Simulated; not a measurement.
## TiS2: single point with PBE

Crystal: TiS2.

```
Ti S
1.0
     3.41200    0.00000    0.00000
    -1.70600    2.95488    0.00000
     0.00000    0.00000    5.69500
Ti S
1 2
Direct
  0.00000 0.00000 0.00000
  0.66667 0.33333 0.75000
  0.33333 0.66667 0.25000
```

| Quantity | Value |
| --- | --- |
| Program | unnamed code |
| Task | single point |
| Functional | PBE |
| Potentials or basis | built-in PAW |
| Cutoff | 420 eV (not typed: the program's choice for these potentials) |
| k mesh | 9 × 9 × 5 |
| Occupations | gaussian, width 0.03 eV |
| Spin | no spin polarisation |

```
Pressure               : 0.4 GPa
Largest force          : 0.134 eV/Å
Band gap on the k mesh : none (metal or under the smearing width)
```

Forces in eV/Å, atoms in the order of the input:
```
Ti   0.000  0.000  0.000
S    0.000  0.000  0.134
S    0.000  0.000 -0.134
```

Stress tensor (GPa, compression positive):
```
0.01 0.00 0.00
0.00 0.01 0.00
0.00 0.00 1.15
```

Levels at points of the mesh, in eV from the Fermi level:
```
           k point  band 9  band 10  band 11  band 12  band 13  band 14  band 15  band 16
(0.00, 0.00, 0.00)   -2.77    -0.02     0.07     0.07     0.49     0.49     0.91     3.44
```

Wall time 1.2 s on 2 threads of Intel(R) Xeon(R) Platinum 8488C (Sapphire Rapids), with other jobs on the host, peak memory 0.41 GiB.
